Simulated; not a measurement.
# Donors, acceptors and traps in AlAs (P6_3mc)

Plane-wave DFT, PBE, scalar-relativistic PAW potentials, cutoff 420 eV, no spin-orbit coupling; collinear spin where a cell may carry moments. Host AlAs (P6_3mc), Kohn–Sham gap 1.70 eV. Supercells of the given numbers of host atoms, atoms relaxed at the host's cell, one site and start each; cells this small leave errors of tenths of an eV. Charged cells carry image-charge and alignment terms; levels count from the valence band top.

| defect | host atoms | levels between neighbouring charges (eV) |
| --- | --- | --- |
| As on an Al site (b) | 36 | (+2/+1) under the valence top, (+1/0) 0.49 |
| Bi on an As site (b) | 36 | (+1/0) under the valence top, (0/-1) over the conduction bottom |
| Ga on an Al site (b) | 36 | (+1/0) under the valence top, (0/-1) over the conduction bottom |
| Se on an As site (b) | 48 | (+1/0) 1.63, (0/-1) over the conduction bottom |
| As vacancy (site b) | 36 | (+3/+2) 0.09, (+2/+1) under the valence top, (+1/0) 0.73, (0/-1) 0.94 |
| Bi on an Al site (b) | 48 | (+2/+1) under the valence top, (+1/0) 0.39 |

Problem. Which charge does each defect take with the Fermi level 0.1 eV inside either band edge, and what does it do to the carriers?

Solution. A charge q is lowest where E(q) + qE_F is least, so a level marks the Fermi energy at which two charges cost the same; where a level to a lower charge lies under the one before it, the charge between is skipped.
- As on an Al site (b): +1 near the valence top, 0 near the conduction bottom; deep donor (partly filled band).
- Bi on an As site (b): 0 near the valence top, 0 near the conduction bottom; neutral across this gap.
- Ga on an Al site (b): 0 near the valence top, 0 near the conduction bottom; neutral across this gap.
- Se on an As site (b): +1 near the valence top, +1 near the conduction bottom; donor with its level within 0.2 eV of the conduction band or above it (partly filled band).
- As vacancy (site b): +1 near the valence top, -1 near the conduction bottom; amphoteric: it gives electrons in p-type and takes them in n-type material.
- Bi on an Al site (b): +1 near the valence top, 0 near the conduction bottom; deep donor (partly filled band).

Where marked, a charge state leaves a partly filled band, of the host or of a defect level that is degenerate or spread by the small cell, so the level is doubtful. Only the charges computed compete, so others of either sign may be missing and a defect may be amphoteric. A level outside the gap means that the carrier costs less in a host band than on the defect. Shallow levels can't be resolved in cells this small, and a functional that widens the gap moves the band edges away from deep levels, so a level near an edge here may be deep in the real crystal.

Spin-orbit coupling, left out, matters for the members with heavy elements.

Cost: about 320 core-minutes for the runs cited, on Arm Neoverse V2, Arm Neoverse V1, Intel Xeon 6975P-C (Granite Rapids) and other processors (shared hosts).